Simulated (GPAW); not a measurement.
ScS: equation of state with RPBE+D3(BJ)

ScS:

```xyz
2
Lattice="0.0000 2.5830 2.5830 2.5830 0.0000 2.5830 2.5830 2.5830 0.0000" Properties=species:S:1:pos:R:3 pbc="T T T"
Sc    2.5830    2.5830    2.5830
S     0.0000    0.0000    0.0000
```

```
Program             : GPAW 26.7.0
Task                : equation of state
Functional          : RPBE
Dispersion          : D3(BJ)
Potentials or basis : the program's PAW data sets (release 1.2.1) made for this functional
Cutoff              : 600 eV
Basis               : pw
k mesh              : 7 × 7 × 7
Occupations         : fermi-dirac, width 0.05 eV
Spin                : no spin polarisation
Maxiter             : 150
Eos scales          : [0.94, 0.96, 0.98, 1.0, 1.02, 1.04, 1.06]
```

```json
{
  "Equilibrium volume": "14.58 Å³/atom (rough: see the caveat)",
  "Bulk modulus": "162 GPa (rough)"
}
```

Energy against volume, from the lowest point:
| volume (Å³/atom) | energy (meV/atom) |
| --- | --- |
| 16.199 | 0.00 |
| 16.544 | 31.39 |
| 16.889 | 66.80 |
| 17.233 | 105.72 |
| 17.578 | 147.74 |
| 17.923 | 192.46 |
| 18.267 | 239.57 |

Run time: 59 s on 1 thread of AMD EPYC 7R43 64-Core Processor (Zen 3), on a shared host, peak memory 0.2 GiB.

Caveat: the minimum lies near or beyond the end of the volumes run.
